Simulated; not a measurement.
Sr2ZrO4 (I4/mmm) from a database of computed structures at its r2SCAN geometry, run in a plane-wave code at 2 levels of theory. Spin-unpolarised throughout; all numbers are computed.

The r2SCAN input:
```yaml
crystal:
  lattice:
    - [-2.0602709364, 2.0602709364, 6.3759922539]
    - [2.0602709364, -2.0602709364, 6.3759922539]
    - [2.0602709364, 2.0602709364, -6.3759922539]
  atoms:
    - { symbol: Sr, position: [0.3528447205, 0.3528447205, 0.0] }
    - { symbol: Sr, position: [0.6471552795, 0.6471552795, 0.0] }
    - { symbol: Zr, position: [0.0, 0.0, 0.0] }
    - { symbol: O, position: [0.1652723856, 0.1652723856, 0.0] }
    - { symbol: O, position: [0.8347276144, 0.8347276144, 0.0] }
    - { symbol: O, position: [0.5, 0.0, 0.5] }
    - { symbol: O, position: [0.0, 0.5, 0.5] }
kpoints:
  mp_grid: { grid: [8, 8, 8] }
  band_path:
    path:
      - [0.0, 0.0, 0.0]
      - [0.0, 0.0, 0.5]
      - [0.25, 0.25, 0.25]
      - [0.0, 0.5, 0.0]
      - [0.5, 0.5, -0.5]
      - [0.276103162, 0.723896838, -0.276103162]
      - [-0.276103162, 0.276103162, 0.276103162]
      - [-0.0522063241, 0.0522063241, 0.5]
      - [0.5, 0.5, -0.0522063241]
    npoints: 1
hamiltonian:
  xc: r2scan
scf:
  occupations: { method: fixed }
  n_extra_bands: 5
output:
  forces: true
  stress: true
  eigenvalues: true
```

Main results, then, where recorded, the levels near the gap in eV from the Fermi energy (columns number the bands from 0), one row a point of the path (Γ, X, P, N, M, S, S₀, R, G):
```
Crystal: 7 atoms, lattice volume = 108.257 Å³
Symmetry: 16 space group operations
Space group: I4/mmm (ITA 139)
```
```
Basis set: ecut = 500 eV, 2767 PW (Γ), FFT grids on a1+a3, a2+a3, a3
k-points: 59 of 512
SCF converged after 8 iterations
Free energy (F): -13592.883813 eV
Fermi energy:    7.993671 eV
--- Forces (eV/Å), atoms counted from 1 ---
  atom   1  Sr      0.00000      0.00000      0.00144
  atom   2  Sr      0.00000      0.00000    -0.00144
  atom   3  Zr      0.00000      0.00000      0.00000
  atom   4  O       0.00000      0.00000      0.00391
  atom   5  O       0.00000      0.00000    -0.00391
  atom   6  O       0.00000      0.00000      0.00000
  atom   7  O       0.00000      0.00000      0.00000
--- Stress (GPa, compression-positive) ---
       -0.012540       0.000000       0.000000
        0.000000      -0.012540       0.000000
        0.000000       0.000000       0.029101
  P = ⅓ Tr σ = 0.0013 GPa (0.013 kbar)
```
```tsv
band_24	band_25	band_26	band_27	band_28	band_29	band_30
-0.858	-0.271	-0.271	-0.127	3.775	4.510	4.607
-0.595	-0.523	-0.495	0.000	6.063	6.176	7.140
-0.495	-0.486	-0.217	-0.217	6.093	6.093	7.201
-1.313	-0.559	-0.370	-0.330	5.253	6.173	6.313
-0.976	-0.693	-0.442	-0.442	3.805	4.852	5.297
-1.326	-0.561	-0.512	-0.266	5.297	6.235	6.310
-1.326	-0.561	-0.512	-0.266	5.297	6.235	6.310
-0.640	-0.537	-0.491	-0.008	5.979	6.223	7.079
-0.640	-0.537	-0.491	-0.008	5.979	6.223	7.079
```

r2SCAN gives an indirect gap of 3.77 eV, from X to Γ; the least direct gap is 3.90 eV at Γ. The lowest empty level at M lies only 31 meV higher, so the place of the conduction bottom isn't settled.

HSE06. Against the first input these blocks differ (the band path and keys that only write files left aside):
```yaml
kpoints:
  mp_grid: { grid: [6, 6, 6] }
hamiltonian:
  xc: hse06
```

```
Basis set: ecut = 420 eV, 2137 PW (Γ), FFT grids on a1+a3, a2+a3, a3
k-points: 30 of 216
Exchange kernel: α = 0.2500, screened, ω = 0.2079 Å⁻¹, Wigner–Seitz truncation, v(0) = 1046.8660 eV·Å³, q-mesh 6×6×6
hybrid outer 1: dexx = +2.873e-2 eV, tail = 3.72e-5 eV
hybrid outer 2: dexx = +5.506e-7 eV, tail = 2.25e-8 eV, Δε = 3.05e-3 eV, ΔF = 5.61e-3 eV/Å
hybrid SCF converged: 2 outer / 12 inner (+3 warm-up)
Free energy (F): -13560.696740 eV
Fermi energy:    7.305700 eV
--- Forces (eV/Å), atoms counted from 1 ---
  atom   1  Sr      0.00000      0.00000    -0.06911
  atom   2  Sr      0.00000      0.00000      0.06911
  atom   3  Zr      0.00000      0.00000      0.00000
  atom   4  O       0.00000      0.00000    -0.13702
  atom   5  O       0.00000      0.00000      0.13702
  atom   6  O       0.00000      0.00000      0.00000
  atom   7  O       0.00000      0.00000      0.00000
--- Stress (GPa, compression-positive) ---
       -0.674689       0.000000       0.000000
        0.000000      -0.674689       0.000000
        0.000000       0.000000      -1.416245
  P = ⅓ Tr σ = -0.9219 GPa (-9.219 kbar)
```
```tsv
band_24	band_25	band_26	band_27	band_28	band_29	band_30
-0.977	-0.299	-0.299	-0.222	4.731	5.337	5.599
-0.675	-0.635	-0.525	0.000	7.109	7.145	8.145
-0.631	-0.525	-0.228	-0.228	7.109	7.109	8.164
-1.380	-0.634	-0.484	-0.349	6.304	7.235	7.468
-1.024	-0.832	-0.506	-0.506	4.766	5.843	6.257
-1.396	-0.636	-0.625	-0.296	6.353	7.376	7.381
-1.396	-0.636	-0.625	-0.296	6.353	7.376	7.381
-0.682	-0.614	-0.571	-0.008	7.010	7.195	8.295
-0.682	-0.614	-0.571	-0.008	7.010	7.195	8.295
```

With HSE06 the valence top lies at X and the conduction bottom at Γ, 4.73 eV higher; the smallest vertical gap, at Γ, is 4.95 eV. The lowest empty level at M lies only 35 meV higher, so the place of the conduction bottom isn't settled. The mean pressure at these positions is -0.9 GPa, compression counted positive. (The program warns that its thresholds are loose for a hybrid's stress.)

The hybrids run on coarser meshes, which limits their stresses and small splittings of levels.

Totals of different functionals can't be compared.

The runs are scalar-relativistic, without spin-orbit coupling.

Run times: 5 timed runs behind this (inputs of 7 atoms) took 5.4 s to 3.5 min of wall time each (median 20 s), on 4 threads of Arm Neoverse V2. Of these: r2SCAN single point, 8 s; r2SCAN relaxation, 37 s; HSE06 single point, 3.5 min. Launch command: `dft run input.yaml --threads 4 --pin off --max-ram 6451MiB --backend cpu --events-out ev --progress --plain --runs-dir out`. This isn't a like-for-like benchmark. The hosts were shared, and the program was a development build.
